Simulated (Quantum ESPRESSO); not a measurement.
# SmO (Fm-3m) in Quantum ESPRESSO: single point with PBEsol

Aim: the single point of SmO with PBEsol.

All numbers are computed with Quantum ESPRESSO 7.5; they aren't measurements. Logs are shortened: lines on timing, memory, paths and dates and some standing lists are left out, and cuts for length are marked.

### 1 The crystal as given

Symmetry: Fm-3m, No. 225, cubic system. Conventional cell: a = 5.032 Å, b = 5.032 Å, c = 5.032 Å, α = 90.00°, β = 90.00°, γ = 90.00°. Sm (site symmetry m-3m) has 6 O at 2.52 Å as nearest neighbours. O (site symmetry m-3m) has 6 Sm at 2.52 Å as nearest neighbours.

### 2 Single point, PBEsol, collinear spin, ferromagnetic start

run.py

```python
import numpy as np
from ase.calculators.espresso import Espresso, EspressoProfile
import spglib
from ase import Atoms
from ase.io import read

atoms = read('SmO.cif')
cell, pos, num = spglib.standardize_cell((atoms.cell[:], atoms.get_scaled_positions(), atoms.numbers), to_primitive=True, symprec=1e-4)
atoms = Atoms(numbers=num, cell=cell, scaled_positions=pos, pbc=True)
start = {'Sm': 5.0, 'O': 0.0}
atoms.set_initial_magnetic_moments([start[e] for e in atoms.get_chemical_symbols()])

input_data = {
    'control': {'calculation': 'scf', 'prefix': 'pwscf', 'outdir': './tmp', 'tprnfor': True, 'tstress': True, 'disk_io': 'nowf'},
    'system': {'ecutwfc': 55.0, 'ecutrho': 440.0, 'nbnd': 21, 'input_dft': 'pbesol', 'occupations': 'smearing', 'smearing': 'fd', 'degauss': 0.00367493, 'nspin': 2},
    'electrons': {'conv_thr': 4e-10, 'electron_maxstep': 120, 'mixing_beta': 0.3},
}
pseudopotentials = {'O': 'O.pbe-n-kjpaw_psl.0.1.UPF', 'Sm': 'Sm.paw.z_16.atompaw.wentzcovitch.v1.2.upf'}
profile = EspressoProfile(command='mpirun -n 2 pw.x -nk 2', pseudo_dir='pseudo')
dft = Espresso(profile=profile, input_data=input_data, pseudopotentials=pseudopotentials, kpts=(9, 9, 9), koffset=(0, 0, 0))
atoms.calc = dft

print(f'energy {atoms.get_potential_energy():.8f} eV')
print('forces (eV/A)')
print(np.round(atoms.get_forces(), 6))
print('stress (eV/A^3, Voigt)')
print(np.round(atoms.get_stress(), 8))
print(f'Fermi level {dft.get_fermi_level():.4f} eV')
```

SmO.cif

```cif
data_SmO
_cell_length_a 5.03200000
_cell_length_b 5.03200000
_cell_length_c 5.03200000
_cell_angle_alpha 90.00000000
_cell_angle_beta 90.00000000
_cell_angle_gamma 90.00000000
_space_group_name_H-M_alt 'Fm-3m'
_space_group_name_Hall '-F 4 2 3'
_space_group_IT_number 225
loop_
_space_group_symop_operation_xyz
'x,y,z'
'-x,-y,-z'
'-y,x,z'
'y,-x,-z'
'-x,-y,z'
'x,y,-z'
'y,-x,z'
'-y,x,-z'
'x,-y,-z'
'-x,y,z'
'-y,-x,-z'
'y,x,z'
'-x,y,-z'
'x,-y,z'
'y,x,-z'
'-y,-x,z'
'z,x,y'
'-z,-x,-y'
'z,-y,x'
'-z,y,-x'
'z,-x,-y'
'-z,x,y'
'z,y,-x'
'-z,-y,x'
'-z,x,-y'
'z,-x,y'
'-z,-y,-x'
'z,y,x'
'-z,-x,y'
'z,x,-y'
'-z,y,x'
'z,-y,-x'
'y,z,x'
'-y,-z,-x'
'x,z,-y'
'-x,-z,y'
'-y,z,-x'
'y,-z,x'
'-x,z,y'
'x,-z,-y'
'-y,-z,x'
'y,z,-x'
'-x,-z,-y'
'x,z,y'
'y,-z,-x'
'-y,z,x'
'x,-z,y'
'-x,z,-y'
'x,y+1/2,z+1/2'
'-x,-y+1/2,-z+1/2'
'-y,x+1/2,z+1/2'
'y,-x+1/2,-z+1/2'
[... 63 lines left out ...]
'-z+1/2,y,-x+1/2'
'z+1/2,-x,-y+1/2'
'-z+1/2,x,y+1/2'
'z+1/2,y,-x+1/2'
'-z+1/2,-y,x+1/2'
'-z+1/2,x,-y+1/2'
'z+1/2,-x,y+1/2'
'-z+1/2,-y,-x+1/2'
'z+1/2,y,x+1/2'
'-z+1/2,-x,y+1/2'
'z+1/2,x,-y+1/2'
'-z+1/2,y,x+1/2'
'z+1/2,-y,-x+1/2'
'y+1/2,z,x+1/2'
'-y+1/2,-z,-x+1/2'
'x+1/2,z,-y+1/2'
'-x+1/2,-z,y+1/2'
'-y+1/2,z,-x+1/2'
'y+1/2,-z,x+1/2'
'-x+1/2,z,y+1/2'
'x+1/2,-z,-y+1/2'
'-y+1/2,-z,x+1/2'
'y+1/2,z,-x+1/2'
'-x+1/2,-z,-y+1/2'
'x+1/2,z,y+1/2'
'y+1/2,-z,-x+1/2'
'-y+1/2,z,x+1/2'
'x+1/2,-z,y+1/2'
'-x+1/2,z,-y+1/2'
'x+1/2,y+1/2,z'
'-x+1/2,-y+1/2,-z'
'-y+1/2,x+1/2,z'
'y+1/2,-x+1/2,-z'
'-x+1/2,-y+1/2,z'
'x+1/2,y+1/2,-z'
'y+1/2,-x+1/2,z'
'-y+1/2,x+1/2,-z'
'x+1/2,-y+1/2,-z'
'-x+1/2,y+1/2,z'
'-y+1/2,-x+1/2,-z'
'y+1/2,x+1/2,z'
'-x+1/2,y+1/2,-z'
'x+1/2,-y+1/2,z'
'y+1/2,x+1/2,-z'
'-y+1/2,-x+1/2,z'
'z+1/2,x+1/2,y'
'-z+1/2,-x+1/2,-y'
'z+1/2,-y+1/2,x'
'-z+1/2,y+1/2,-x'
'z+1/2,-x+1/2,-y'
'-z+1/2,x+1/2,y'
'z+1/2,y+1/2,-x'
'-z+1/2,-y+1/2,x'
'-z+1/2,x+1/2,-y'
'z+1/2,-x+1/2,y'
'-z+1/2,-y+1/2,-x'
'z+1/2,y+1/2,x'
'-z+1/2,-x+1/2,y'
'z+1/2,x+1/2,-y'
'-z+1/2,y+1/2,x'
'z+1/2,-y+1/2,-x'
'y+1/2,z+1/2,x'
'-y+1/2,-z+1/2,-x'
'x+1/2,z+1/2,-y'
'-x+1/2,-z+1/2,y'
'-y+1/2,z+1/2,-x'
'y+1/2,-z+1/2,x'
'-x+1/2,z+1/2,y'
'x+1/2,-z+1/2,-y'
'-y+1/2,-z+1/2,x'
'y+1/2,z+1/2,-x'
'-x+1/2,-z+1/2,-y'
'x+1/2,z+1/2,y'
'y+1/2,-z+1/2,-x'
'-y+1/2,z+1/2,x'
'x+1/2,-z+1/2,y'
'-x+1/2,z+1/2,-y'
loop_
_atom_site_label
_atom_site_type_symbol
_atom_site_symmetry_multiplicity
_atom_site_Wyckoff_symbol
_atom_site_fract_x
_atom_site_fract_y
_atom_site_fract_z
_atom_site_occupancy
Sm1 Sm 4 a 0.0000000000 0.0000000000 0.0000000000 1
O1 O 4 b 0.5000000000 0.0000000000 0.0000000000 1
```

Potentials or basis: SSSP 1.3 efficiency PBE.

On the command line:

```sh
$ OMP_NUM_THREADS=1 python run.py
```

Output:

```text
energy -8687.01106505 eV
forces (eV/A)
[[0. 0. 0.]
 [0. 0. 0.]]
stress (eV/A^3, Voigt)
[ 0.03584396  0.03584396  0.03584396 -0.          0.          0.        ]
Fermi level 15.1089 eV
```

espresso.pwi:

```text
&CONTROL
   calculation      = 'scf'
   tstress          = .true.
   tprnfor          = .true.
   outdir           = './tmp'
   prefix           = 'pwscf'
   disk_io          = 'nowf'
   pseudo_dir       = 'pseudo'
/
&SYSTEM
   nbnd             = 21
   ecutwfc          = 55.0
   ecutrho          = 440.0
   occupations      = 'smearing'
   degauss          = 0.00367493
   smearing         = 'fd'
   nspin            = 2
   input_dft        = 'pbesol'
   starting_magnetization(1) = 5.0
   starting_magnetization(2) = 0.0
   ntyp             = 2
   nat              = 2
   ibrav            = 0
/
&ELECTRONS
   electron_maxstep = 120
   conv_thr         = 4e-10
   mixing_beta      = 0.3
/
&IONS
/
&CELL
/
&FCP
/
&RISM
/
ATOMIC_SPECIES
Sm  150.36 Sm.paw.z_16.atompaw.wentzcovitch.v1.2.upf
O  15.999 O.pbe-n-kjpaw_psl.0.1.UPF

K_POINTS automatic
9 9 9  0 0 0

CELL_PARAMETERS angstrom
0.00000000000000 2.51600000000000 2.51600000000000
2.51600000000000 0.00000000000000 2.51600000000000
2.51600000000000 2.51600000000000 0.00000000000000

ATOMIC_POSITIONS angstrom
Sm  0.0000000000 0.0000000000 0.0000000000  
O  2.5160000000 2.5160000000 2.5160000000
```

espresso.pwo:

```text
This program is part of the open-source Quantum ESPRESSO suite
     for quantum simulation of materials; please cite
         "P. Giannozzi et al., J. Phys.:Condens. Matter 21 395502 (2009);
         "P. Giannozzi et al., J. Phys.:Condens. Matter 29 465901 (2017);
         "P. Giannozzi et al., J. Chem. Phys. 152 154105 (2020);
     in publications or presentations arising from this work. More details at

Warning: card &CELL ignored
Warning: card &FCP ignored
Warning: card &RISM ignored

     file Sm.paw.z_16.atompaw.wentzcovitch.v1.2.upf: wavefunction(s)  6S 0P 5D 0D 4F 0F renormalized
     file O.pbe-n-kjpaw_psl.0.1.UPF: wavefunction(s)  2P renormalized

     IMPORTANT: XC functional enforced from input :
     Exchange-correlation= PBESOL
                           (   1   4  10   8   0   0   0)
     Any further DFT definition will be discarded
     Please, verify this is what you really want

     Message from routine setup:
     using ibrav=0 with symmetry is DISCOURAGED, use correct ibrav instead

     K-points division:     npool     =       2
     Subspace diagonalization in iterative solution of the eigenvalue problem:
     a serial algorithm will be used

     G-vector sticks info
     --------------------
     sticks:   dense  smooth     PW     G-vecs:    dense   smooth      PW
     Sum        1369     673    211                33487    11791    2085

     Using Slab Decomposition

     bravais-lattice index     =            0
     lattice parameter (alat)  =       6.7240  a.u.
     unit-cell volume          =     214.9604 (a.u.)^3
     number of atoms/cell      =            2
     number of atomic types    =            2
     number of electrons       =        22.00
     number of Kohn-Sham states=           21
     kinetic-energy cutoff     =      55.0000  Ry
     charge density cutoff     =     440.0000  Ry
     scf convergence threshold =      4.0E-10
     mixing beta               =       0.3000
     number of iterations used =            8  plain     mixing
     Exchange-correlation= PBESOL
                           (   1   4  10   8   0   0   0)

     celldm(1)=   6.723950  celldm(2)=   0.000000  celldm(3)=   0.000000
     celldm(4)=   0.000000  celldm(5)=   0.000000  celldm(6)=   0.000000

     crystal axes: (cart. coord. in units of alat)
               a(1) = (   0.000000   0.707107   0.707107 )
               a(2) = (   0.707107   0.000000   0.707107 )
               a(3) = (   0.707107   0.707107   0.000000 )

     reciprocal axes: (cart. coord. in units 2 pi/alat)
               b(1) = ( -0.707107  0.707107  0.707107 )
               b(2) = (  0.707107 -0.707107  0.707107 )
               b(3) = (  0.707107  0.707107 -0.707107 )

[... 36 lines left out ...]

     48 Sym. Ops., with inversion, found

   Cartesian axes

     site n.     atom                  positions (alat units)
         1        Sm     tau(   1) = (   0.0000000   0.0000000   0.0000000  )
         2        O      tau(   2) = (   0.7071068   0.7071068   0.7071068  )

     number of k points=    35  Fermi-Dirac smearing, width (Ry)=  0.0037
                       cart. coord. in units 2pi/alat
        k(    1) = (   0.0000000   0.0000000   0.0000000), wk =   0.0013717
        k(    2) = (   0.0785674   0.0785674  -0.0785674), wk =   0.0109739
        k(    3) = (   0.1571348   0.1571348  -0.1571348), wk =   0.0109739
        k(    4) = (   0.2357023   0.2357023  -0.2357023), wk =   0.0109739
        k(    5) = (   0.3142697   0.3142697  -0.3142697), wk =   0.0109739
        k(    6) = (   0.1571348   0.0000000  -0.0000000), wk =   0.0082305
[... 27 lines left out ...]
        k(   34) = (  -0.0000000  -0.4714045   0.6285394), wk =   0.0329218
        k(   35) = (  -0.0785674  -0.3928371   0.7071068), wk =   0.0329218

     Dense  grid:    33487 G-vectors     FFT dimensions: (  45,  45,  45)

     Smooth grid:    11791 G-vectors     FFT dimensions: (  32,  32,  32)

     Generating pointlists ...
     new r_m :   0.2917 (alat units)  1.9613 (a.u.) for type    1
     new r_m :   0.2917 (alat units)  1.9613 (a.u.) for type    2

     Initial potential from superposition of free atoms

     starting charge      21.9944, renormalised to      22.0000
     Starting wfcs are   36 randomized atomic wfcs
     Checking if some PAW data can be deallocated...

     Self-consistent Calculation

     iteration #  1     ecut=    55.00 Ry     beta= 0.30
     Davidson diagonalization with overlap
     ethr =  1.00E-02,  avg # of iterations =  2.5

     total energy              =    -638.30780633 Ry
     estimated scf accuracy    <       0.66997766 Ry
[... 174 lines left out ...]
     iteration # 19     ecut=    55.00 Ry     beta= 0.30
     Davidson diagonalization with overlap
     ethr =  1.83E-12,  avg # of iterations =  1.1

     Magnetic moment per site  (integrated on atomic sphere of radius R)
     atom   1 (R=0.292)  charge= 12.5160  magn=  5.4314
     atom   2 (R=0.292)  charge=  6.4250  magn= -0.0863

     End of self-consistent calculation

 ------ SPIN UP ------------

          k = 0.0000 0.0000 0.0000 (  1459 PWs)   bands (ev):

   -25.0925  -4.1641  -4.1641  -4.1641  -3.8231  10.9805  10.9805  10.9805
    14.5930  14.9521  14.9521  14.9521  15.0848  15.4361  15.4361  15.4361
    16.4896  16.4896  16.4896  18.8951  18.8951

          k = 0.0786 0.0786-0.0786 (  1459 PWs)   bands (ev):
[... 199 lines left out ...]
   -24.8970  -5.6135  -4.9461  -4.8976  -2.6683   9.8036  10.7478  10.8585
    14.5034  14.6105  14.8124  14.8337  14.9025  15.0287  15.0871  16.5734
    17.5453  19.6197  21.7638  22.4382  24.6626

 ------ SPIN DOWN ----------

          k = 0.0000 0.0000 0.0000 (  1459 PWs)   bands (ev):

   -22.5896  -3.8981  -2.1915  -2.1915  -2.1915  11.0580  11.0580  11.0580
    16.0765  17.5287  17.5287  17.5287  17.8527  19.0031  19.0031  19.0031
    19.0723  19.0723  19.0723  19.9244  19.9244

          k = 0.0786 0.0786-0.0786 (  1459 PWs)   bands (ev):
[... 199 lines left out ...]
   -22.3509  -4.7920  -3.1241  -3.1029  -1.6260   9.8961  10.9488  11.0623
    16.6116  17.4910  18.6234  18.6300  18.7080  18.7356  18.8627  19.2742
    19.5296  20.5888  23.1055  23.4507  25.7354

     the Fermi energy is    15.1089 ev

!    total energy              =    -638.48359260 Ry
     total all-electron energy =      -747.330485 Ry
     estimated scf accuracy    <          5.3E-11 Ry
     smearing contrib. (-TS)   =      -0.00529206 Ry
     internal energy E=F+TS    =    -638.47830054 Ry

     The total energy is F=E-TS. E is the sum of the following terms:
     one-electron contribution =     -39.90200880 Ry
     hartree contribution      =      41.27633286 Ry
     xc contribution           =     -26.13731657 Ry
     ewald contribution        =    -162.79228706 Ry
     one-center paw contrib.   =    -450.92302096 Ry

     total magnetization       =     5.82 Bohr mag/cell
     absolute magnetization    =     6.03 Bohr mag/cell

     convergence has been achieved in  19 iterations

     Forces acting on atoms (cartesian axes, Ry/au):

     atom    1 type  1   force =     0.00000000    0.00000000    0.00000000
     atom    2 type  2   force =     0.00000000    0.00000000    0.00000000

     Total force =     0.000000     Total SCF correction =     0.000000

     Computing stress (Cartesian axis) and pressure

          total   stress  (Ry/bohr**3)                   (kbar)     P=      -57.43
  -0.00039039  -0.00000000  -0.00000000          -57.43       -0.00       -0.00
  -0.00000000  -0.00039039   0.00000000           -0.00      -57.43        0.00
  -0.00000000  -0.00000000  -0.00039039           -0.00       -0.00      -57.43

=------------------------------------------------------------------------------=
   JOB DONE.
=------------------------------------------------------------------------------=
```

It took 62 s on 2 MPI ranks of Arm Neoverse V2, shared host; peak memory 0.48 GiB.

What came out:

```yaml
Free_energy: -8687.0118 eV
Pressure: -5.7 GPa
Band_gap_on_the_k_mesh: none (metal or under the smearing width)
Net_moment: 5.82 μB per cell
Absolute_moment: 6.03 μB per cell
Site_moments: Sm +5.43; O -0.09 μB
Valence_electrons_inside_the_program's_atomic_spheres: Sm 12.52; O 6.42
```

Levels at points of the mesh, in eV from the Fermi level:
Spin up:
| k point | band 10 | band 11 | band 12 | band 13 | band 14 | band 15 | band 16 | band 17 | band 18 | band 19 |
| --- | --- | --- | --- | --- | --- | --- | --- | --- | --- | --- |
| (0.00, 0.00, 0.00) | -0.16 | -0.16 | -0.16 | -0.02 | 0.33 | 0.33 | 0.33 | 1.38 | 1.38 | 1.38 |
Spin down:
| k point | band 5 | band 6 | band 7 | band 8 | band 9 | band 10 | band 11 | band 12 |
| --- | --- | --- | --- | --- | --- | --- | --- | --- |
| (0.00, 0.00, 0.00) | -17.30 | -4.05 | -4.05 | -4.05 | 0.97 | 2.42 | 2.42 | 2.42 |

Caveat: the potentials were made for another functional, which shifts forces and pressure; the magnetic or orbital state may not be the lowest; spin-orbit coupling is left out, which moves the levels of the heavy elements; without U or exact exchange the f levels are misplaced, which can close gaps and shift moments and volumes. The state reached can hang on the start; a lower one may exist.

### 3 The reference run

An earlier run on the cell as given: functional PBEsol; potentials or basis SSSP 1.3 efficiency PBE; cutoff 748 eV; density cutoff 5987 eV; k mesh 9 × 9 × 9; occupations fermi-dirac, width 0.05 eV; collinear spin, ferromagnetic start; starting moments [5.0, 0.0] μB.

* Pressure: -5.7 GPa
* Band gap on the k mesh: none (metal or under the smearing width)
* Net moment: 5.82 μB per cell
* Absolute moment: 6.03 μB per cell
* Site moments: Sm +5.43; O -0.09 μB
* Valence electrons inside the program's atomic spheres: Sm 12.52; O 6.42
